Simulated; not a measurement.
The cell is COD entry 1523300, as deposited and not checked against the literature; nothing was relaxed. The listed cell was then made from it by scaling, straining or moving an atom.

An input for ScPt3: DFT, PBEsol, all-electron LAPW, scalar-relativistic.

Command: `dft run input.yaml --threads 1 --pin off --max-ram 4096MiB --backend cpu --events-out ev --progress --plain --runs-dir out` The run took 120 s on 1 thread of Arm Neoverse V1, on a shared host, peak memory 0.7 GiB.

```yaml
crystal:
  lattice:
    - [3.9274622876, 0.0, 0.0]
    - [0.0, 3.9274622876, 0.0]
    - [0.0, 0.0, 3.9274622876]
  atoms:
    - { symbol: Sc, position: [0.0, 0.0, 0.0] }
    - { symbol: Pt, position: [0.0, 0.5, 0.5] }
    - { symbol: Pt, position: [0.5, 0.0, 0.5] }
    - { symbol: Pt, position: [0.5, 0.5, 0.0] }
kpoints:
  mp_grid: { grid: [9, 9, 9] }
  band_path:
    path:
      - [0.0, 0.0, 0.0]
      - [0.0, 0.5, 0.0]
      - [0.5, 0.5, 0.0]
      - [0.0, 0.0, 0.0]
      - [0.5, 0.5, 0.5]
      - [0.0, 0.5, 0.0]
      - [0.5, 0.5, 0.5]
      - [0.5, 0.5, 0.0]
    npoints: 5
scf:
  occupations: { method: fermi_dirac, width: 0.03 }
hamiltonian:
  xc: pbesol
  pseudopotentials: { kind: all_electron, lapw: { basis_error: 0.0005 } }
output:
  forces: true
  stress: true
  eigenvalues: true
```

Set-up and iterations as logged by the program (the results part is left out, to be predicted):

```
LAPW: plane waves up to 8.715 Å⁻¹, error target 5.0e-4 eV per atom; small_component_spin mean_spin; Sc in spheres of 1.389 Å, 11 of its electrons in bands, Dirac shells []; Pt in spheres of 1.389 Å, 42 of its electrons in bands, Dirac shells []
Engine: dft
Pseudopotentials: kind: all_electron
Pseudopotential: Sc, LAPW, valence charge 11, Koelling and Harmon's equation, gaussian nucleus
Pseudopotential: Pt, LAPW, valence charge 42, Koelling and Harmon's equation, gaussian nucleus
Functional definition: PBEsol
  exchange = pbesol_x
  correlation = pbesol_c
Crystal: 4 atoms, lattice volume = 60.581 Å³
Basis set: ecut = 289.36644159711483 eV, 691 PW (Γ), exchange–correlation at level 2
Bands: 83, of which v1, the nominal top of the filled ones, is band 69 counted from 1 (68 counted from 0)
Symmetry: 48 space group operations
Space group: Pm-3m (ITA 221), of the structure as read, at distance tolerance 3.9e-5 Å
k-points: 35 of 729
Non-local potential: Sc, projectors of the file, none
Non-local potential: Pt, projectors of the file, none
Initial density: superposition of atomic densities (chi_scale 0.1, normalization cell, long waves kept (reshape's long-wave potential 0.00 eV rms))
Initial wavefunctions: plane waves of lowest kinetic energy (no species holds an atomic orbital)
Functional: x = pbesol(κ = 0.804, μ = 0.12345679012345678), c = pbesol(β = 0.046)
iter 1 solved again at ethr=2.83e-3 eV; its pass at ethr=1.00e-1 eV (dr2=3.88e0 eV) is discarded
SCF iter   1: F=—  HF=-1523232.590483 eV  |F-HF|=—  |Δ(HF+E_count)|=         —  Δρ=5.74e-2  dr2=3.88e0  ethr=2.83e-3  ⟨swp⟩=2.0  Hψ=18035  notcnv=0
SCF iter   2: F=—  HF=-1523231.121795 eV  |F-HF|=—  |Δ(HF+E_count)|=    1.47e0  Δρ=2.96e-2  dr2=1.01e0  ethr=2.83e-3  ⟨swp⟩=2.7  Hψ=8561  notcnv=0
iter 3 solved again at ethr=6.44e-5 eV; its pass at ethr=7.38e-4 eV (dr2=8.82e-2 eV) is discarded
SCF iter   3: F=—  HF=-1523229.881420 eV  |F-HF|=—  |Δ(HF+E_count)|=    1.24e0  Δρ=1.12e-2  dr2=8.83e-2  ethr=6.44e-5  ⟨swp⟩=2.0  Hψ=15063  notcnv=0
SCF iter   4: F=—  HF=-1523229.840416 eV  |F-HF|=—  |Δ(HF+E_count)|=         —  Δρ=4.52e-3  dr2=3.31e-2  ethr=6.44e-5  ⟨swp⟩=2.0  Hψ=8996  notcnv=0
the basis was enlarged: its passes take 2.0 MiB over the memory plan, 1 of 1 planned eigensolver slots
SCF iter   5: F=—  HF=-1523229.825169 eV  |F-HF|=—  |Δ(HF+E_count)|=   1.52e-2  Δρ=3.83e-3  dr2=2.02e-2  ethr=2.42e-5  ⟨swp⟩=2.0  Hψ=8099  notcnv=0
SCF iter   6: F=—  HF=-1523229.821905 eV  |F-HF|=—  |Δ(HF+E_count)|=   3.26e-3  Δρ=1.33e-3  dr2=1.94e-3  ethr=1.47e-5  ⟨swp⟩=2.1  Hψ=8490  notcnv=0
SCF iter   7: F=—  HF=-1523229.821110 eV  |F-HF|=—  |Δ(HF+E_count)|=   7.95e-4  Δρ=3.94e-4  dr2=1.02e-4  ethr=1.42e-6  ⟨swp⟩=2.0  Hψ=8532  notcnv=0
SCF iter   8: F=—  HF=-1523229.821032 eV  |F-HF|=—  |Δ(HF+E_count)|=   7.81e-5  Δρ=1.77e-4  dr2=2.58e-5  ethr=7.45e-8  ⟨swp⟩=2.1  Hψ=8531  notcnv=0
SCF iter   9: F=—  HF=-1523229.821028 eV  |F-HF|=—  |Δ(HF+E_count)|=   3.78e-6  Δρ=3.55e-5  dr2=6.50e-7  ethr=1.89e-8  ⟨swp⟩=2.0  Hψ=8526  notcnv=0
SCF iter  10: F=-1523229.821028 eV  HF=-1523229.821028 eV  |F-HF|=7.82e-8  |Δ(HF+E_count)|=   3.08e-7  Δρ=1.14e-5  dr2=9.03e-8  ethr=4.75e-10  ⟨swp⟩=2.0  Hψ=8526  notcnv=0
```

Spin polarisation is left out, and whether a magnetic state lies lower isn't shown here.

Task: What pressure will this run report?

Result: 4.55 GPa (positive in compression).

Task: Is there a band gap?

Result: none: with an odd electron count and no spin polarisation the bands can't all be full, a metal in this set-up (in compounds, spin order or a distortion in a larger cell can open a gap).
